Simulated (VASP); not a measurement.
# TiAs (P6_3/mmc) in VASP: a series of runs, part 6 of 8

VASP 6.6.1.

### Step 80. Equation of state, PBE, 17.13 Å³/atom

The input, INCAR:

```
  PREC = Accurate
  ENCUT = 450
  EDIFF = 1E-7
  ISMEAR = 1
  SIGMA = 0.1
  LREAL = F
  LASPH = T
  NELM = 100
  ALGO = Normal
  ISIF = 2
  LWAVE = F
  LCHARG = F
  GGA = PE
  ADDGRID = T
```

The input, KPOINTS:

```
regular mesh
0
Gamma
  11 11 6
```

The input, POSCAR:

```
TiAs
1.0
    3.6430113493      0.0000000000      0.0000000000
   -1.8215056747      3.1549403748      0.0000000000
    0.0000000000      0.0000000000      5.9628177581
As Ti
2 2
Direct
    0.3333333333      0.6666666667      0.2500000000
    0.6666666667      0.3333333333      0.7500000000
    0.0000000000      0.0000000000      0.0000000000
    0.0000000000      0.0000000000      0.5000000000
```

Command:

```console
> cat potpaw_PBE.64/As/POTCAR potpaw_PBE.64/Ti/POTCAR > POTCAR
> mpirun -np 1 vasp_std > vasp.out
```

Wall time 42 s (1 thread of Intel Xeon Platinum 8559C (Emerald Rapids), shared host); peak memory 0.3 GiB.

The run converged, but some of its settings lie outside the range that counts as converged, so its numbers aren't taken as properties of the crystal.

What came out:

| Quantity | Value |
| --- | --- |
| Free energy | -28.4341 eV |
| Pressure | 4.6 GPa |
| Band gap on the k mesh | none (metal or under the smearing width) |

### Step 81. Equation of state, PBE, 18.19 Å³/atom

INCAR is that of step 80.

KPOINTS is that of step 80.

The input, POSCAR:

```
TiAs
1.0
    3.7166273721      0.0000000000      0.0000000000
   -1.8583136860      3.2186937206      0.0000000000
    0.0000000000      0.0000000000      6.0833111867
As Ti
2 2
Direct
    0.3333333333      0.6666666667      0.2500000000
    0.6666666667      0.3333333333      0.7500000000
    0.0000000000      0.0000000000      0.0000000000
    0.0000000000      0.0000000000      0.5000000000
```

Potentials or basis: VASP PAW PBE potentials, release 64 (As, Ti).

Command:

```console
> cat potpaw_PBE.64/As/POTCAR potpaw_PBE.64/Ti/POTCAR > POTCAR
> mpirun -np 1 vasp_std > vasp.out
```

Wall time 45 s (1 thread of Intel Xeon Platinum 8559C (Emerald Rapids), shared host); peak memory 0.3 GiB.

These settings aren't checked as converged: the numbers below hold their error.

What came out:

```
Free energy            : -28.4520 eV
Pressure               : -2.9 GPa
Band gap on the k mesh : none (metal or under the smearing width)
```

### Step 82. Equation of state, PBE, 17.13 Å³/atom

Edit INCAR of step 81 so:

```diff
@@ -6,3 +6,3 @@
   LREAL = F
-  LASPH = T
+  LASPH = F
   NELM = 100
@@ -13,2 +13,2 @@
   GGA = PE
-  ADDGRID = T
+  ADDGRID = F
```

KPOINTS is that of step 81.

The input, POSCAR:

```
TiAs
1.0
    3.6430113493      0.0000000000      0.0000000000
   -1.8215056747      3.1549403748      0.0000000000
    0.0000000000      0.0000000000      5.9628177581
As Ti
2 2
Direct
    0.3333333333      0.6666666667      0.2500000000
    0.6666666667      0.3333333333      0.7500000000
    0.0000000000      0.0000000000      0.0000000000
    0.0000000000      0.0000000000      0.5000000000
```

Command:

```console
> cat potpaw_PBE.64/As/POTCAR potpaw_PBE.64/Ti/POTCAR > POTCAR
> mpirun -np 1 vasp_std > vasp.out
```

It took 29 s on 1 thread of Intel Xeon Platinum 8559C (Emerald Rapids), shared host; peak memory 0.2 GiB.

The run converged, but some of its settings lie outside the range that counts as converged, so its numbers aren't taken as properties of the crystal.

What came out:

* Free energy: -28.4332 eV
* Pressure: 4.6 GPa
* Band gap on the k mesh: none (metal or under the smearing width)

### Step 83. Equation of state, PBE, 18.19 Å³/atom

INCAR is that of step 82.

KPOINTS is that of step 82.

The input, POSCAR:

```
TiAs
1.0
    3.7166273721      0.0000000000      0.0000000000
   -1.8583136860      3.2186937206      0.0000000000
    0.0000000000      0.0000000000      6.0833111867
As Ti
2 2
Direct
    0.3333333333      0.6666666667      0.2500000000
    0.6666666667      0.3333333333      0.7500000000
    0.0000000000      0.0000000000      0.0000000000
    0.0000000000      0.0000000000      0.5000000000
```

Command:

```console
> cat potpaw_PBE.64/As/POTCAR potpaw_PBE.64/Ti/POTCAR > POTCAR
> mpirun -np 1 vasp_std > vasp.out
```

Wall time 53 s (1 thread of Intel Xeon Platinum 8559C (Emerald Rapids), shared host); peak memory 0.2 GiB.

The run converged, but some of its settings lie outside the range that counts as converged, so its numbers aren't taken as properties of the crystal.

What came out:

```yaml
Free_energy: -28.4513 eV
Pressure: -2.9 GPa
Band_gap_on_the_k_mesh: none (metal or under the smearing width)
```

### Step 84. Equation of state, PBE, 17.13 Å³/atom

The input, INCAR:

```
  PREC = Normal
  ENCUT = 450
  EDIFF = 1E-4
  ISMEAR = 1
  SIGMA = 0.1
  LREAL = Auto
  LASPH = T
  NELM = 100
  ALGO = Normal
  ISIF = 2
  LWAVE = F
  LCHARG = F
  GGA = PE
  ADDGRID = F
```

KPOINTS is that of step 83.

The input, POSCAR:

```
TiAs
1.0
    3.6430113493      0.0000000000      0.0000000000
   -1.8215056747      3.1549403748      0.0000000000
    0.0000000000      0.0000000000      5.9628177581
As Ti
2 2
Direct
    0.3333333333      0.6666666667      0.2500000000
    0.6666666667      0.3333333333      0.7500000000
    0.0000000000      0.0000000000      0.0000000000
    0.0000000000      0.0000000000      0.5000000000
```

Potentials or basis: VASP PAW PBE potentials, release 64 (As, Ti).

Command:

```console
> cat potpaw_PBE.64/As/POTCAR potpaw_PBE.64/Ti/POTCAR > POTCAR
> mpirun -np 1 vasp_std > vasp.out
```

Wall time 21 s (1 thread of Intel Xeon Platinum 8559C (Emerald Rapids), shared host); peak memory 0.15 GiB.

The run converged, but some of its settings lie outside the range that counts as converged, so its numbers aren't taken as properties of the crystal.

Results:

```yaml
Free_energy: -28.4346 eV
Pressure: 4.7 GPa
Band_gap_on_the_k_mesh: none (metal or under the smearing width)
```

### Step 85. Equation of state, PBE, 18.19 Å³/atom

INCAR is that of step 84.

KPOINTS is that of step 84.

The input, POSCAR:

```
TiAs
1.0
    3.7166273721      0.0000000000      0.0000000000
   -1.8583136860      3.2186937206      0.0000000000
    0.0000000000      0.0000000000      6.0833111867
As Ti
2 2
Direct
    0.3333333333      0.6666666667      0.2500000000
    0.6666666667      0.3333333333      0.7500000000
    0.0000000000      0.0000000000      0.0000000000
    0.0000000000      0.0000000000      0.5000000000
```

Command:

```console
> cat potpaw_PBE.64/As/POTCAR potpaw_PBE.64/Ti/POTCAR > POTCAR
> mpirun -np 1 vasp_std > vasp.out
```

Wall time 34 s (1 thread of Intel Xeon Platinum 8559C (Emerald Rapids), shared host); peak memory 0.15 GiB.

The run converged, but some of its settings lie outside the range that counts as converged, so its numbers aren't taken as properties of the crystal.

Results:

```yaml
Free_energy: -28.4527 eV
Pressure: -2.9 GPa
Band_gap_on_the_k_mesh: none (metal or under the smearing width)
```

### Step 86. Equation of state, PBE, 17.13 Å³/atom

The input, INCAR:

```
  PREC = Accurate
  ENCUT = 250
  EDIFF = 1E-7
  ISMEAR = 1
  SIGMA = 0.1
  LREAL = F
  LASPH = T
  NELM = 100
  ALGO = Normal
  ISIF = 2
  LWAVE = F
  LCHARG = F
  GGA = PE
  ADDGRID = F
```

The input, KPOINTS:

```
regular mesh
0
Gamma
  15 15 8
```

The input, POSCAR:

```
TiAs
1.0
    3.6430113493      0.0000000000      0.0000000000
   -1.8215056747      3.1549403748      0.0000000000
    0.0000000000      0.0000000000      5.9628177581
As Ti
2 2
Direct
    0.3333333333      0.6666666667      0.2500000000
    0.6666666667      0.3333333333      0.7500000000
    0.0000000000      0.0000000000      0.0000000000
    0.0000000000      0.0000000000      0.5000000000
```

Command:

```console
> cat potpaw_PBE.64/As/POTCAR potpaw_PBE.64/Ti/POTCAR > POTCAR
> mpirun -np 1 vasp_std > vasp.out
```

Wall time 29 s (1 thread of Intel Xeon Platinum 8559C (Emerald Rapids), shared host); peak memory 0.17 GiB.

These settings aren't checked as converged: the numbers below hold their error.

What came out:

* Free energy: -28.4304 eV
* Pressure: 4.5 GPa
* Band gap on the k mesh: none (metal or under the smearing width)

Caveat: the cutoff is under 1.25 times the usual one of these potentials, so pressure, stress and relaxed cells hold a basis-set (Pulay) error.

### Step 87. Equation of state, PBE, 18.19 Å³/atom

INCAR is that of step 86.

KPOINTS is that of step 86.

The input, POSCAR:

```
TiAs
1.0
    3.7166273721      0.0000000000      0.0000000000
   -1.8583136860      3.2186937206      0.0000000000
    0.0000000000      0.0000000000      6.0833111867
As Ti
2 2
Direct
    0.3333333333      0.6666666667      0.2500000000
    0.6666666667      0.3333333333      0.7500000000
    0.0000000000      0.0000000000      0.0000000000
    0.0000000000      0.0000000000      0.5000000000
```

Potentials or basis: VASP PAW PBE potentials, release 64 (As, Ti).

Command:

```console
> cat potpaw_PBE.64/As/POTCAR potpaw_PBE.64/Ti/POTCAR > POTCAR
> mpirun -np 1 vasp_std > vasp.out
```

Wall time 28 s (1 thread of Intel Xeon Platinum 8559C (Emerald Rapids), shared host); peak memory 0.17 GiB.

These settings aren't checked as converged: the numbers below hold their error.

What came out:

```yaml
Free_energy: -28.4487 eV
Pressure: -3.0 GPa
Band_gap_on_the_k_mesh: none (metal or under the smearing width)
```

Caveat: the cutoff is under 1.25 times the usual one of these potentials, so pressure, stress and relaxed cells hold a basis-set (Pulay) error.

### Step 88. Equation of state, PBE, 17.13 Å³/atom

Edit INCAR of step 87 so:

```diff
@@ -1,3 +1,3 @@
   PREC = Accurate
-  ENCUT = 250
+  ENCUT = 700
   EDIFF = 1E-7
```

The input, KPOINTS:

```
regular mesh
0
Gamma
  9 9 5
```

The input, POSCAR:

```
TiAs
1.0
    3.6430113493      0.0000000000      0.0000000000
   -1.8215056747      3.1549403748      0.0000000000
    0.0000000000      0.0000000000      5.9628177581
As Ti
2 2
Direct
    0.3333333333      0.6666666667      0.2500000000
    0.6666666667      0.3333333333      0.7500000000
    0.0000000000      0.0000000000      0.0000000000
    0.0000000000      0.0000000000      0.5000000000
```

Command:

```console
> cat potpaw_PBE.64/As/POTCAR potpaw_PBE.64/Ti/POTCAR > POTCAR
> mpirun -np 1 vasp_std > vasp.out
```

It took 49 s on 1 thread of Intel Xeon Platinum 8559C (Emerald Rapids), shared host; peak memory 0.25 GiB.

These settings aren't checked as converged: the numbers below hold their error.

What came out:

```
Free energy            : -28.4135 eV
Pressure               : 4.7 GPa
Band gap on the k mesh : none (metal or under the smearing width)
```

### Step 89. Equation of state, PBE, 18.19 Å³/atom

INCAR is that of step 88.

KPOINTS is that of step 88.

The input, POSCAR:

```
TiAs
1.0
    3.7166273721      0.0000000000      0.0000000000
   -1.8583136860      3.2186937206      0.0000000000
    0.0000000000      0.0000000000      6.0833111867
As Ti
2 2
Direct
    0.3333333333      0.6666666667      0.2500000000
    0.6666666667      0.3333333333      0.7500000000
    0.0000000000      0.0000000000      0.0000000000
    0.0000000000      0.0000000000      0.5000000000
```

Command:

```console
> cat potpaw_PBE.64/As/POTCAR potpaw_PBE.64/Ti/POTCAR > POTCAR
> mpirun -np 1 vasp_std > vasp.out
```

It took 40 s on 1 thread of Intel Xeon Platinum 8559C (Emerald Rapids), shared host; peak memory 0.25 GiB.

The run converged, but some of its settings lie outside the range that counts as converged, so its numbers aren't taken as properties of the crystal.

What came out:

```
Free energy            : -28.4342 eV
Pressure               : -2.8 GPa
Band gap on the k mesh : none (metal or under the smearing width)
```

### Step 90. Equation of state, PBE, 17.13 Å³/atom

Edit INCAR of step 89 so:

```diff
@@ -1,3 +1,3 @@
   PREC = Accurate
-  ENCUT = 700
+  ENCUT = 350
   EDIFF = 1E-7
```

The input, KPOINTS:

```
regular mesh
0
Gamma
  13 13 7
```

The input, POSCAR:

```
TiAs
1.0
    3.6430113493      0.0000000000      0.0000000000
   -1.8215056747      3.1549403748      0.0000000000
    0.0000000000      0.0000000000      5.9628177581
As Ti
2 2
Direct
    0.3333333333      0.6666666667      0.2500000000
    0.6666666667      0.3333333333      0.7500000000
    0.0000000000      0.0000000000      0.0000000000
    0.0000000000      0.0000000000      0.5000000000
```

Potentials or basis: VASP PAW PBE potentials, release 64 (As, Ti).

Command:

```console
> cat potpaw_PBE.64/As/POTCAR potpaw_PBE.64/Ti/POTCAR > POTCAR
> mpirun -np 1 vasp_std > vasp.out
```

It took 23 s on 1 thread of Intel Xeon Platinum 8559C (Emerald Rapids), shared host; peak memory 0.18 GiB.

These settings aren't checked as converged: the numbers below hold their error.

What came out:

```yaml
Free_energy: -28.4275 eV
Pressure: 4.6 GPa
Band_gap_on_the_k_mesh: none (metal or under the smearing width)
```

### Step 91. Equation of state, PBE, 18.19 Å³/atom

INCAR is that of step 90.

KPOINTS is that of step 90.

The input, POSCAR:

```
TiAs
1.0
    3.7166273721      0.0000000000      0.0000000000
   -1.8583136860      3.2186937206      0.0000000000
    0.0000000000      0.0000000000      6.0833111867
As Ti
2 2
Direct
    0.3333333333      0.6666666667      0.2500000000
    0.6666666667      0.3333333333      0.7500000000
    0.0000000000      0.0000000000      0.0000000000
    0.0000000000      0.0000000000      0.5000000000
```

Command:

```console
> cat potpaw_PBE.64/As/POTCAR potpaw_PBE.64/Ti/POTCAR > POTCAR
> mpirun -np 1 vasp_std > vasp.out
```

Wall time 27 s (1 thread of Intel Xeon Platinum 8559C (Emerald Rapids), shared host); peak memory 0.18 GiB.

These settings aren't checked as converged: the numbers below hold their error.

Results:

| Property | Result |
| --- | --- |
| Free energy | -28.4460 eV |
| Pressure | -2.8 GPa |
| Band gap on the k mesh | none (metal or under the smearing width) |

### Step 92. Equation of state, PBE, 17.13 Å³/atom

Edit INCAR of step 91 so:

```diff
@@ -1,3 +1,3 @@
   PREC = Accurate
-  ENCUT = 350
+  ENCUT = 300
   EDIFF = 1E-7
```

The input, KPOINTS:

```
regular mesh
0
Gamma
  15 15 8
```

The input, POSCAR:

```
TiAs
1.0
    3.6430113493      0.0000000000      0.0000000000
   -1.8215056747      3.1549403748      0.0000000000
    0.0000000000      0.0000000000      5.9628177581
As Ti
2 2
Direct
    0.3333333333      0.6666666667      0.2500000000
    0.6666666667      0.3333333333      0.7500000000
    0.0000000000      0.0000000000      0.0000000000
    0.0000000000      0.0000000000      0.5000000000
```

Command:

```console
> cat potpaw_PBE.64/As/POTCAR potpaw_PBE.64/Ti/POTCAR > POTCAR
> mpirun -np 1 vasp_std > vasp.out
```

Run time: 41 s. Hardware: 1 thread of Intel Xeon Platinum 8559C (Emerald Rapids), shared host; peak memory 0.19 GiB.

These settings aren't checked as converged: the numbers below hold their error.

What came out:

| Property | Result |
| --- | --- |
| Free energy | -28.4301 eV |
| Pressure | 4.6 GPa |
| Band gap on the k mesh | none (metal or under the smearing width) |

### Step 93. Equation of state, PBE, 18.19 Å³/atom

INCAR is that of step 92.

KPOINTS is that of step 92.

The input, POSCAR:

```
TiAs
1.0
    3.7166273721      0.0000000000      0.0000000000
   -1.8583136860      3.2186937206      0.0000000000
    0.0000000000      0.0000000000      6.0833111867
As Ti
2 2
Direct
    0.3333333333      0.6666666667      0.2500000000
    0.6666666667      0.3333333333      0.7500000000
    0.0000000000      0.0000000000      0.0000000000
    0.0000000000      0.0000000000      0.5000000000
```

Potentials or basis: VASP PAW PBE potentials, release 64 (As, Ti).

Command:

```console
> cat potpaw_PBE.64/As/POTCAR potpaw_PBE.64/Ti/POTCAR > POTCAR
> mpirun -np 1 vasp_std > vasp.out
```

Run time: 33 s. Hardware: 1 thread of Intel Xeon Platinum 8559C (Emerald Rapids), shared host; peak memory 0.2 GiB.

The run converged, but some of its settings lie outside the range that counts as converged, so its numbers aren't taken as properties of the crystal.

What came out:

```
Free energy            : -28.4485 eV
Pressure               : -2.9 GPa
Band gap on the k mesh : none (metal or under the smearing width)
```

### Step 94. Equation of state, PBE, 17.13 Å³/atom

Edit INCAR of step 93 so:

```diff
@@ -1,3 +1,3 @@
   PREC = Accurate
-  ENCUT = 300
+  ENCUT = 550
   EDIFF = 1E-7
```

The input, KPOINTS:

```
regular mesh
0
Gamma
  11 11 6
```

The input, POSCAR:

```
TiAs
1.0
    3.6430113493      0.0000000000      0.0000000000
   -1.8215056747      3.1549403748      0.0000000000
    0.0000000000      0.0000000000      5.9628177581
As Ti
2 2
Direct
    0.3333333333      0.6666666667      0.2500000000
    0.6666666667      0.3333333333      0.7500000000
    0.0000000000      0.0000000000      0.0000000000
    0.0000000000      0.0000000000      0.5000000000
```

Command:

```console
> cat potpaw_PBE.64/As/POTCAR potpaw_PBE.64/Ti/POTCAR > POTCAR
> mpirun -np 1 vasp_std > vasp.out
```

Wall time 58 s (1 thread of Intel Xeon Platinum 8559C (Emerald Rapids), shared host); peak memory 0.22 GiB.

These settings aren't checked as converged: the numbers below hold their error.

Results:

```
Free energy            : -28.4343 eV
Pressure               : 4.6 GPa
Band gap on the k mesh : none (metal or under the smearing width)
```

### Step 95. Equation of state, PBE, 18.19 Å³/atom

INCAR is that of step 94.

KPOINTS is that of step 94.

The input, POSCAR:

```
TiAs
1.0
    3.7166273721      0.0000000000      0.0000000000
   -1.8583136860      3.2186937206      0.0000000000
    0.0000000000      0.0000000000      6.0833111867
As Ti
2 2
Direct
    0.3333333333      0.6666666667      0.2500000000
    0.6666666667      0.3333333333      0.7500000000
    0.0000000000      0.0000000000      0.0000000000
    0.0000000000      0.0000000000      0.5000000000
```

Command:

```console
> cat potpaw_PBE.64/As/POTCAR potpaw_PBE.64/Ti/POTCAR > POTCAR
> mpirun -np 1 vasp_std > vasp.out
```

It took 51 s on 1 thread of Intel Xeon Platinum 8559C (Emerald Rapids), shared host; peak memory 0.23 GiB.

These settings aren't checked as converged: the numbers below hold their error.

Results:

```yaml
Free_energy: -28.4522 eV
Pressure: -2.9 GPa
Band_gap_on_the_k_mesh: none (metal or under the smearing width)
```

### Step 96. Equation of state, PBE, 17.13 Å³/atom

Edit INCAR of step 95 so:

```diff
@@ -1,3 +1,3 @@
   PREC = Accurate
-  ENCUT = 550
+  ENCUT = 450
   EDIFF = 1E-7
```

The input, KPOINTS:

```
regular mesh
0
Gamma
  13 13 7
```

The input, POSCAR:

```
TiAs
1.0
    3.6430113493      0.0000000000      0.0000000000
   -1.8215056747      3.1549403748      0.0000000000
    0.0000000000      0.0000000000      5.9628177581
As Ti
2 2
Direct
    0.3333333333      0.6666666667      0.2500000000
    0.6666666667      0.3333333333      0.7500000000
    0.0000000000      0.0000000000      0.0000000000
    0.0000000000      0.0000000000      0.5000000000
```

Potentials or basis: VASP PAW PBE potentials, release 64 (As, Ti).

Command:

```console
> cat potpaw_PBE.64/As/POTCAR potpaw_PBE.64/Ti/POTCAR > POTCAR
> mpirun -np 1 vasp_std > vasp.out
```

Wall time 48 s (1 thread of Intel Xeon Platinum 8559C (Emerald Rapids), shared host); peak memory 0.21 GiB.

These settings aren't checked as converged: the numbers below hold their error.

Results:

```yaml
Free_energy: -28.4276 eV
Pressure: 4.6 GPa
Band_gap_on_the_k_mesh: none (metal or under the smearing width)
```

(Continued in part 7 of 8.)
